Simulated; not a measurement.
The system is LiO.

```
O Li
1.0
     2.67161    0.00000    0.00000
     0.00000    2.67161    0.00000
     0.00000    0.00000    2.13188
O Li
1 1
Direct
  0.50000 0.50000 0.50000
  0.00000 0.00000 0.00000
```

The cell comes from a database or a generator and needn't be the stable form of this composition.

Base run:

| Quantity | Value |
| --- | --- |
| Program | unnamed code |
| Functional | r2SCAN |
| Potentials or basis | built-in PAW |
| Cutoff | 500 eV (not typed: the program's choice for these potentials) |
| k mesh | 10 × 10 × 12 |
| Occupations | fermi-dirac, width 0.05 eV |
| Spin | no spin polarisation |

Its results: band gap on the k mesh none (metal or under the smearing width); pressure -5.7 GPa.

**Question.** The run is repeated on the same cell with these changes: functional from r2SCAN to PBE; cutoff from 500 eV (not typed: the program's choice for these potentials) to 420 eV (not typed: the program's choice for these potentials). What comes out?

**Answer.** Band gap on the k mesh none (metal or under the smearing width); pressure -1.4 GPa.

Caveats: an odd number of electrons without spin polarisation forces a metal; a magnetic or distorted state may lie lower; the PAW data sets come from PBE, with cores solved anew for the run's functional, which leaves a small shift of forces and pressure (some runs).

Wall time of the runs with 2 atoms in the input: PBE band structure, 0.96 s; r2SCAN band structure, 1.3 s. They ran on 2 threads of Intel Xeon 6975P-C (Granite Rapids). Launch command: `dft run input.yaml --threads 2 --pin off --max-ram 5632MiB --backend cpu --events-out ev --progress --plain --runs-dir out`. The times give a sense of scale, and aren't a controlled comparison. The hosts were shared, and the program was a development build.
